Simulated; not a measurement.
## Does relaxation matter for the field gradients of Sc₂Cu₂Ge₄O₁₃?

Start: a Materials Project structure (computed, not necessarily an observed phase).

```cif
data_Sc2Cu2Ge4O13
_symmetry_space_group_name_H-M 'P2_1/m'
_symmetry_Int_Tables_number 11
_cell_length_a 4.9814
_cell_length_b 8.8722
_cell_length_c 12.4396
_cell_angle_alpha 90.000
_cell_angle_beta 96.064
_cell_angle_gamma 90.000
loop_
_atom_site_label
_atom_site_type_symbol
_atom_site_symmetry_multiplicity
_atom_site_Wyckoff_symbol
_atom_site_fract_x
_atom_site_fract_y
_atom_site_fract_z
Sc Sc 4 f 0.9539 0.0618 0.6272
Cu Cu 4 f 0.9528 0.9977 0.8771
Ge9 Ge 2 e 0.6020 0.7500 0.5148
Ge11 Ge 2 e 0.3903 0.7500 0.9927
Ge13 Ge 2 e 0.3248 0.7500 0.7511
Ge15 Ge 2 e 0.4908 0.7500 0.2330
O17 O 4 f 0.8026 0.4170 0.0044
O21 O 2 e 0.2901 0.7500 0.4328
O23 O 4 f 0.8756 0.4154 0.2524
O27 O 4 f 0.2072 0.4170 0.4948
O31 O 2 e 0.5534 0.7500 0.8727
O33 O 2 e 0.2112 0.2500 0.6765
O35 O 2 e 0.4523 0.2500 0.3470
O37 O 2 e 0.3653 0.2500 0.8934
O39 O 4 f 0.7138 0.0873 0.7584
```

One atom of each set is listed.

Level of theory: DFT, PBE, plane waves and PAW, scalar-relativistic, collinear spin, 420 eV cutoff, Γ-centred 5×3×2 k-points, Fermi–Dirac smearing 0.02 eV. Start moments as typed (μB): 1 on each Cu, none on the rest.

The largest force at the start is 0.12 eV/Å. Relaxing the ions at fixed cell moves them by 0.009 Å at most (atom 14, Ge) and 0.006 Å rms.

```json
{"site": "Sc", "moved (Å)": "0.005", "first shell before": "6 O at 2.08–2.19 Å", "first shell after": "6 O at 2.08–2.18 Å", "V_zz before (10²¹ V/m²)": "-2.77", "η before": "0.94"}
{"site": "Cu", "moved (Å)": "0.003", "first shell before": "4 O at 1.95–2.04 Å", "first shell after": "4 O at 1.95–2.03 Å", "V_zz before (10²¹ V/m²)": "-11.44", "η before": "0.16"}
{"site": "Ge9", "moved (Å)": "0.002", "first shell before": "4 O at 1.77 Å", "first shell after": "4 O at 1.77 Å", "V_zz before (10²¹ V/m²)": "5.55", "η before": "0.01"}
{"site": "Ge11", "moved (Å)": "0.008", "first shell before": "4 O at 1.77 Å", "first shell after": "4 O at 1.77–1.78 Å", "V_zz before (10²¹ V/m²)": "2.56", "η before": "0.61"}
{"site": "Ge13", "moved (Å)": "0.009", "first shell before": "4 O at 1.73–1.79 Å", "first shell after": "4 O at 1.74–1.80 Å", "V_zz before (10²¹ V/m²)": "2.61", "η before": "0.65"}
{"site": "Ge15", "moved (Å)": "0.006", "first shell before": "4 O at 1.77–1.80 Å", "first shell after": "4 O at 1.77–1.80 Å", "V_zz before (10²¹ V/m²)": "4.46", "η before": "0.58"}
{"site": "O17", "moved (Å)": "0.008", "first shell before": "1 Ge at 1.77 Å, 2 Cu at 1.95–1.97 Å", "first shell after": "1 Ge at 1.77 Å, 2 Cu at 1.95–1.97 Å", "V_zz before (10²¹ V/m²)": "-10.32", "η before": "0.70"}
{"site": "O23", "moved (Å)": "0.009", "first shell before": "1 Ge at 1.77 Å, 1 Cu at 2.04 Å, 1 Sc at 2.09 Å", "first shell after": "1 Ge at 1.77 Å, 1 Cu at 2.03 Å, 1 Sc at 2.09 Å", "V_zz before (10²¹ V/m²)": "9.53", "η before": "0.85"}
{"site": "O27", "moved (Å)": "0.005", "first shell before": "1 Ge at 1.77 Å, 2 Sc at 2.08–2.19 Å", "first shell after": "1 Ge at 1.77 Å, 2 Sc at 2.08–2.18 Å", "V_zz before (10²¹ V/m²)": "8.93", "η before": "0.09"}
{"site": "O35", "moved (Å)": "0.004", "first shell before": "2 Ge at 1.73–1.77 Å, angle 149°", "first shell after": "2 Ge at 1.74–1.77 Å, angle 149°", "V_zz before (10²¹ V/m²)": "13.52", "η before": "0.29"}
```

**Question.** What are V_zz and η after the relaxation?

**Answer.** 

```
site  V_zz after  η after  change of V_zz
  Sc       -2.79     0.96           -0.02
  Cu      -11.36     0.16           +0.08
 Ge9        5.44     0.01           -0.11
Ge11        2.59     0.65           +0.03
Ge13        2.55     0.75           -0.06
Ge15        4.45     0.56           -0.01
 O17      -10.35     0.69           -0.03
 O23        9.54     0.85           +0.01
 O27        8.98     0.09           +0.05
 O35       13.53     0.30           +0.01
```

The largest change of V_zz is on Ge9, from 5.55 to 5.44. In per cent, |V_zz| changes by +1 on Sc, -1 on Cu, -2 to +1 on Ge, 0 on O (all sites that start above 0.5). The table leaves out 5 of the 15 sites, with |V_zz| up to 10.90; their tensors move by 0.06 at most along any direction. The statements above cover all sites.

With a gap of 0.5 eV on this mesh, the gradients can still move by some per cent as the k-mesh gets denser. All moments are parallel here, as the start or the cell imposes; many such compounds order antiparallel, where fields and spin densities carried over to other atoms largely cancel. The magnetic order is the one that the run reached from its start moments, not necessarily the measured one.

Of two timed runs behind this (inputs of 42 atoms), the shorter took 2.2 min of wall time and the longer 3.2 min, on 4 threads of Intel Xeon Platinum 8488C (Sapphire Rapids). Launch command: `dft run input.yaml --threads 4 --pin off --max-ram 10240MiB --backend cpu --events-out ev --progress --plain --runs-dir out`. The hosts were shared, and the program was a development build.
